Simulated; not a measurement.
## Relaxing SeBr

These are results of DFT PBE, scalar-relativistic, plane waves, PAW, not measurements. Cutoff 420 eV, Γ-centred k mesh, Gaussian smearing, no spin polarisation in the final step.

This is the end of a relaxation of cell and atoms.

```yaml
crystal:
  lattice:
    - [7.76847, 0.00000, 0.00000]
    - [0.00000, 16.30108, 0.00000]
    - [-0.28175, 0.00000, 5.27298]
  atoms:
    - { symbol: Se, position: [0.21539, 0.03743, 0.83100] }
    - { symbol: Se, position: [0.78461, 0.53743, 0.66900] }
    - { symbol: Se, position: [0.78461, 0.96257, 0.16900] }
    - { symbol: Se, position: [0.21539, 0.46257, 0.33100] }
    - { symbol: Se, position: [0.36644, 0.11894, 0.10375] }
    - { symbol: Se, position: [0.63356, 0.61894, 0.39625] }
    - { symbol: Se, position: [0.63356, 0.88106, 0.89625] }
    - { symbol: Se, position: [0.36644, 0.38106, 0.60375] }
    - { symbol: Br, position: [0.64898, 0.13696, 0.92874] }
    - { symbol: Br, position: [0.35102, 0.63696, 0.57126] }
    - { symbol: Br, position: [0.35102, 0.86304, 0.07126] }
    - { symbol: Br, position: [0.64898, 0.36304, 0.42874] }
    - { symbol: Br, position: [0.06699, 0.12892, 0.52222] }
    - { symbol: Br, position: [0.93301, 0.62892, 0.97778] }
    - { symbol: Br, position: [0.93301, 0.87108, 0.47778] }
    - { symbol: Br, position: [0.06699, 0.37108, 0.02222] }
```

Formation energies are uncorrected and refer to the elements' standard structures at the same level.

Question: What space group does it have?

Answer: P2_1/c (No. 14). Conventional cell: a = 7.768 Å, b = 16.301 Å, c = 5.281 Å, β = 93.1°. Se on Wyckoff site e (4 atoms of the primitive cell) is coordinated by 1 Se at 2.24 Å and 1 Br at 2.45 Å; Se on Wyckoff site e (4 atoms of the primitive cell) is coordinated by 1 Se at 2.24 Å and 1 Br at 2.44 Å; Br on Wyckoff site e (4 atoms of the primitive cell) is coordinated by 1 Se at 2.44 Å; Br on Wyckoff site e (4 atoms of the primitive cell) has 1 Se at 2.45 Å.

Question: How far does it lie from the elements in energy?

Answer: -0.101 eV/atom.

Question: Is it a metal?

Answer: No, the gap on the 4×2×6 mesh is 1.81 eV.

The final run used a 4×2×6 mesh on its 16-atom cell and 0.02 eV smearing. Weakly bound directions are ill-defined at this level, which has no dispersion term.

Cost: 3 runs of about 53 core-minutes in all, on Arm Neoverse V2 (shared hosts).